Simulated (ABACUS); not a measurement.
MnSe under changes of volume

One of the cells (24.642 Å³/atom); the others are scaled copies at fixed shape and fractional positions:

```xyz
2
Lattice="0.0000 2.9100 2.9100 2.9100 0.0000 2.9100 2.9100 2.9100 0.0000" Properties=species:S:1:pos:R:3 pbc="T T T"
Se    4.3650    4.3650    4.3650
Mn    0.0000    0.0000    0.0000
```

* Program: ABACUS 3.10.1
* Functional: PBE
* Potentials or basis: PseudoDojo NC SR 0.4.1 PBE standard
* Cutoff: 1320 eV
* Density cutoff: 5279 eV
* Basis: plane waves
* k mesh: 8 × 8 × 8
* Occupations: fermi-dirac, width 0.05 eV
* Spin: collinear spin, ferromagnetic start
* Starting moments: [0.0, 4.0] μB

```csv
volume (Å³/atom),energy over the lowest point (meV/atom),pressure (GPa),moment (μB per cell)
23.164,?,?,?
23.656,43.25,5.4,4.86
24.149,28.25,4.2,4.89
24.642,16.86,3.1,4.92
25.135,8.20,2.2,4.96
25.628,2.52,1.2,4.98
26.121,0.00,0.2,4.99
```

Problem. What does the run at 23.164 Å³/atom give?

Solution. Energy over the lowest point 62.40 meV/atom; pressure 6.7 GPa; moment 4.82 μB per cell.

Worked out: A Birch-Murnaghan fit of order 3 (a polynomial in V^(-2/3)) to the other rows has its minimum at 26.34 Å³/atom, just outside them, with B0 = V·E''(V) = 48 GPa (rough, since the energies scatter). It gives 61.24 meV/atom at 23.164 Å³/atom, against the run's 62.40, and -dE/dV = 6.4 GPa, against 6.7. A parabola through the other rows of the moment, of slope 0.0911 μB per Å³/atom there, extrapolates to 4.81 μB, against the run's 4.82.

Energies are extrapolated to zero smearing.

Caveats: a cell with one magnetic atom can't hold antiferromagnetic order, which such compounds often take.

Cost: 7 timed runs behind this (PBE equation of state; inputs of 2 atoms) took 27 to 38 s of wall time each (median 33 s), on 4 MPI ranks of Intel Xeon 6975P-C (Granite Rapids). Launch command: `OMP_NUM_THREADS=1 mpirun -np 4 abacus > log`. The hosts were shared with other jobs, which can slow a run.
